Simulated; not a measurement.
Input and command of a plane-wave DFT calculation:

```yaml
crystal:
  lattice:
    - [4.9082630799, 0.0, 0.0]
    - [0.0, 1.6953426476, 7.3331552575]
    - [0.0, -1.6953426476, 7.3331552575]
  atoms:
    - { symbol: Mg, position: [0.0, 0.9679295371, 0.9679295371] }
    - { symbol: Mg, position: [0.0, 0.6432723284, 0.6432723284] }
    - { symbol: Mg, position: [0.5, 0.8055170075, 0.8055170075] }
basis:
  ecutwfc: 500
kpoints:
  mp_grid: { grid: [4, 6, 6] }
hamiltonian:
  xc: r2scan
scf:
  occupations: { method: gaussian, width: 0.1 }
output:
  forces: true
  stress: true
  eigenvalues: true
```

```bash
dft run input.yaml --threads 2 --pin off --max-ram 5120MiB --backend cpu --events-out ev --progress --plain --runs-dir out
```

Processor: Arm Neoverse N1, 2 threads, on a host shared with other jobs.

**Question.** How long does it run, and how much memory does it take?

**Answer.** About 16 s on 2 threads of Arm Neoverse N1 (shared host), peak memory 0.6 GiB. It solves 19 bands at 39 k points (the mesh reduced by the symmetry that the task leaves, which can be less than the crystal's) with about 3097 plane waves, in 6 SCF iterations.